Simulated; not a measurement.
## SnS2 (Berndtite-2T): band structure with PBE

SnS2 (Berndtite-2T):

```
Sn S
1.0
     3.63900    0.00000    0.00000
    -1.81950    3.15147    0.00000
     0.00000    0.00000    5.86800
Sn S
1 2
Direct
  0.00000 0.00000 0.00000
  0.66667 0.33333 0.75000
  0.33333 0.66667 0.25000
```

* Program: an electronic-structure code
* Task: band structure
* Functional: PBE
* Potentials or basis: built-in PAW
* Cutoff: 420 eV (not typed: the program's choice for these potentials)
* k mesh: 6 × 6 × 4
* Occupations: fermi-dirac, width 0.05 eV
* Spin: spin-orbit coupling, no magnetisation
* Path: [["G", "M", "K", "G", "A", "L", "H", "A"], ["L", "M"], ["K", "H"]]
* Points for each segment of the path: 14

```
Pressure                : 4.3 GPa
Largest force           : 0.240 eV/Å
Band gap on the k mesh  : 1.46 eV, indirect (least direct gap 1.95 eV)
Band gap along the path : 1.42 eV, indirect (least direct gap 1.95 eV)
```

Forces in eV/Å, atoms in the order of the input:
```
Sn   0.000  0.000  0.000
S    0.000  0.000 -0.240
S    0.000  0.000  0.240
```

Stress tensor (GPa, compression positive):
```
4.44 0.00 0.00
0.00 4.44 0.00
0.00 0.00 3.97
```

Levels at the corners of the path, in eV from the valence-band top:
```
point  band 24  band 25  band 26  band 27  band 28  band 29
    Γ    -0.37    -0.01    -0.01     1.96     1.96     3.60
    M    -1.06    -0.32    -0.32     1.71     1.71     4.44
    K    -1.45    -1.44    -1.44     2.03     2.03     6.84
    Γ    -0.37    -0.01    -0.01     1.96     1.96     3.60
    A    -0.28    -0.23    -0.23     3.12     3.12     3.67
    L    -0.77    -0.67    -0.67     1.49     1.49     4.65
    H    -0.38    -0.36    -0.36     3.07     3.07     5.23
    A    -0.28    -0.23    -0.23     3.12     3.12     3.67
    L    -0.77    -0.67    -0.67     1.49     1.49     4.65
    M    -1.06    -0.32    -0.32     1.71     1.71     4.44
    K    -1.45    -1.44    -1.44     2.03     2.03     6.84
    H    -0.38    -0.36    -0.36     3.07     3.07     5.23
```

Wall time 58 s on 2 threads of Intel(R) Xeon(R) Processor @ 2.50GHz (Skylake/Cascade Lake) (shared host), peak memory 0.62 GiB.

Caveat: this functional lacks dispersion, which binds the layers, so the pressure and a relaxed spacing across them are unreliable.
